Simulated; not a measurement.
CuBiS₂: reading a single point

```
Bi Cu S
1.0
     6.06867    0.00000    0.00000
     0.00000    3.85422    0.00000
     0.00000    0.00000   14.37853
Bi Cu S
4 4 8
Cartesian
  1.3837 0.9636 0.9058
  1.6507 2.8907 8.0951
  4.4180 0.9636 6.2834
  4.6850 2.8907 13.4727
  1.5172 0.9636 11.8623
  1.5172 2.8907 4.6730
  4.5515 0.9636 9.7055
  4.5515 2.8907 2.5162
  5.3101 0.9636 11.8623
  3.7929 2.8907 4.6730
  2.2757 0.9636 9.7055
  0.7586 2.8907 2.5162
  3.7929 0.9636 1.3947
  5.3101 2.8907 8.5840
  0.7586 0.9636 5.7945
  2.2757 2.8907 12.9838
```

Method: r2SCAN, with U_eff = 1.59 eV on Cu d (all-electron-ortho-atomic projectors), no spin polarisation; PAW, plane waves to 500 eV, 4×7×2 Γ-centred mesh, fermi-dirac occupations (width 0.1 eV), atoms fixed.

**Forces.** The largest is on S13 (and as large on other atoms): 1.05 eV/Å, components (0.96, 0.00, 0.42). It makes 61° with the line to a nearest neighbour, Cu8 at 2.36 Å.
**Band edges.** Within 0.7 eV of the edges, the states project mainly on S p (49 %) and Cu d (42 %) below the gap and on Bi p (46 %) and S p (28 %) above it.
**Stress.** The pressure is 4.7 GPa (compression positive), so with the atoms held at these fractions the cell would first expand; the forces are large, so a full relaxation may end otherwise. The principal stresses 3.9, 4.3, 5.9 GPa differ, so its shape would change too.
**Contacts.** Cu–S at 2.28 Å: least valence density 0.52 e/Å³ and ELF 0.23 there. Bi–S at 2.46 Å: least valence density 0.60 e/Å³ and ELF 0.51 there. Both are smooth PAW fields, read partly inside the augmentation spheres.
**Electronic structure.** The gap on the k mesh is 1.13 eV; the mesh may miss the band edges, so the true gap of this level can be smaller.

Origin: a database entry at a rescaled volume. Caveats: an odd or shifted mesh can miss the band edges, so this level's true gap may be smaller; no spin-orbit coupling, which can shift this gap by tenths of an eV; a Hubbard term without moments, so a magnetic state may lie lower.

Run time: the run behind this (16 atoms in its input) took 6.6 min on one thread (processor not recorded). The program was a development build.
